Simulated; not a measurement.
# From SnAs to LuAs

```
Sn As
1.0
     0.00000    2.84135    2.84135
     2.84135    0.00000    2.84135
     2.84135    2.84135    0.00000
Sn As
1 1
Direct
  0.00000 0.00000 0.00000
  0.50000 0.50000 0.50000
```

All energies were calculated with an electronic-structure code (PBEsol; 420 eV; 10×10×10 Γ-centred mesh; fermi-dirac occupations of width 0.100 eV). Spin: none. Single points at fixed atoms.

Now every Sn is replaced by Lu on the same fractional sites, and the cell goes from 22.94 to 23.45 Å³ an atom (a = 4.048 Å, b = 4.048 Å, c = 4.048 Å, α = 60.00°, β = 60.00°, γ = 60.00°; 10×10×10 Γ-centred mesh, fermi-dirac occupations of width 0.017 eV).

How do gap, charges, pressure and binding respond?

The runs give:

| quantity | SnAs | LuAs |
| --- | --- | --- |
| pressure (GPa) | 1.3 | -4.6 |
| formation energy (eV/atom) | -0.082 | -1.447 |

Mean Bader charges in e: Sn +0.66 becomes Lu +1.66; As -0.66 → -1.66. Lu is less electronegative than Sn (Pauling 1.27 against 1.96); its site ends 1.00 e more positive, though valence and size count here beside electronegativity; the As atoms balance it. Neither shows a clear gap on its mesh. At these unrelaxed cells the formation energy of LuAs is the lower, by 1.36 eV an atom.

Origins: SnAs, a database entry at a slightly scaled volume; LuAs, a known structure type with other elements put in, at an estimated volume. An invented cell need not be a known compound.

Caveats: atoms and cells are not relaxed; pressure is positive in compression; a dash marks a value that doesn't apply or isn't given.

Timing: of two timed runs behind this (inputs of 2 atoms), the shorter took 12 s of wall time and the longer 13 s, on one thread (processor not recorded). The program was a development build.
